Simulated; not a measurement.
InP: equation of state with PBEsol

Crystal: InP.

```xyz
4
Lattice="4.1681 0.0000 0.0000 -2.0841 3.6097 0.0000 0.0000 0.0000 6.8400" Properties=species:S:1:pos:R:3 pbc="T T T"
In    0.0000    2.4065    0.0013
In    2.0841    1.2032    3.4213
P     0.0000    2.4065    2.5637
P     2.0841    1.2032    5.9837
```

Measurements of this composition are mostly on another form, of space group No. 216.

| Property | Result |
| --- | --- |
| Program | unnamed code |
| Task | equation of state |
| Functional | PBEsol |
| Potentials or basis | all-electron LAPW, scalar-relativistic |
| Basis error allowed | 0.001 eV/atom |
| k mesh | 7 × 7 × 4 |
| Occupations | fermi-dirac, width 0.05 eV |
| Spin | no spin polarisation |

```yaml
Equilibrium_volume: 25.37 Å³/atom
Bulk_modulus_at_fixed_shape_and_positions: 67 GPa
Pressure_derivative_of_the_bulk_modulus: 4.7
```

Energy against volume, from the lowest point:
| volume (Å³/atom) | energy (meV/atom) |
| --- | --- |
| 24.184 | 12.46 |
| 24.699 | 3.71 |
| 25.213 | 0.00 |
| 25.728 | 0.79 |
| 26.242 | 5.60 |
| 26.757 | 13.98 |
| 27.272 | 25.53 |

All runs of the series together: 2.2 min on 2 threads of Arm Neoverse V2, on a shared host.

Caveat: the cell was scaled at fixed shape and fractional positions, which overstates the stiffness of a crystal with free parameters, most of all of layers and chains.
